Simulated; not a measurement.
PbO (Litharge):

```
Pb O
1.0
     3.99000    0.00000    0.00000
     0.00000    3.99000    0.00000
     0.00000    0.00000    5.01000
Pb O
2 2
Direct
  0.50000 0.00000 0.76000
  0.00000 0.50000 0.24000
  0.50000 0.50000 0.00000
  0.00000 0.00000 0.00000
```

Base run:

```yaml
Program: an electronic-structure code
Functional: LDA
Potentials_or_basis: all-electron LAPW, scalar-relativistic
Cutoff: 294 eV (chosen from the basis error)
Basis_error_allowed: 0.002 eV/atom
k_mesh: 7 × 7 × 6
Occupations: fermi-dirac, width 0.05 eV
Spin: no spin polarisation
```

Its results: band gap on the k mesh 1.38 eV, indirect (least direct gap 2.29 eV); pressure -3.6 GPa; largest force 0.599 eV/Å.

Task: The run is repeated on the same cell with these changes: functional from LDA to PBEsol. What comes out?

Result: Band gap on the k mesh 1.36 eV, indirect (least direct gap 2.30 eV); pressure -0.9 GPa; largest force 0.326 eV/Å.

PBEsol binds less tightly than LDA, so the same cell stands under more pressure.

Caveats: spin-orbit coupling is left out, which as a rule narrows the gap of such compounds by several tenths of an eV; the mesh misses the band edges, which the band path finds closer together.

Wall-clock times with 4 atoms in the input: LDA band structure, 15 s; PBEsol band structure, 17 s. They ran on 2 threads of AMD EPYC 9R45 (Zen 5). The times give a sense of scale, and aren't a controlled comparison. The hosts were shared, and the program was a development build.
